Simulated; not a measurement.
Crystal: LaS.

```
La S
1.0
     0.00000    2.92700    2.92700
     2.92700    0.00000    2.92700
     2.92700    2.92700    0.00000
La S
1 1
Direct
  0.00000 0.00000 0.00000
  0.50000 0.50000 0.50000
```

```yaml
Program: an electronic-structure code
Task: relaxation of cell and atoms
Functional: PBEsol
Dispersion: D3(BJ)
Potentials_or_basis: built-in PAW
Cutoff: "420 eV (not typed: the program's choice for these potentials)"
k_mesh: 8 × 8 × 8
Occupations: fermi-dirac, width 0.05 eV
Spin: no spin polarisation
```

At the start: volume 25.08 Å³/atom.

Problem. Where does the relaxation end?

Solution. It ends after 5 steps and the volume is 23.66 Å³/atom (-5.6 %); space group Fm-3m (No. 225, to 0.05 Å).

Step by step:
| step | energy change (eV) | largest force (eV/Å) | volume (Å³) |
| --- | --- | --- | --- |
| 1 | 0.0000 | 0.0000 | 50.15 |
| 2 | -0.0452 | 0.0000 | 47.70 |
| 3 | -0.0461 | 0.0000 | 47.29 |
| 4 | -0.0461 | 0.0000 | 47.33 |
| 5 | -0.0461 | 0.0000 | 47.33 |

Final structure:
```
La S
1.0
     0.00000    2.87097    2.87097
     2.87097    0.00000    2.87097
     2.87097    2.87097    0.00000
La S
1 1
Direct
  0.00000 0.00000 0.00000
  0.50000 0.50000 0.50000
```

Caveat: the plane-wave basis is chosen anew once the cell has moved, so the energies of steps on either side of that aren't comparable; the PAW data sets come from PBE, with cores solved anew for the run's functional, which leaves a small shift of forces and pressure.

Cost: the PBEsol+D3(BJ) cell relaxation behind this (2 atoms in its input) took 6.3 s (wall time) on 2 threads of Arm Neoverse N1, with a peak memory of 0.33 GiB. Command: `dft run input.yaml --threads 2 --pin off --max-ram 5632MiB --backend cpu --events-out ev --progress --plain --runs-dir out`. The host was shared, and the program was a development build.
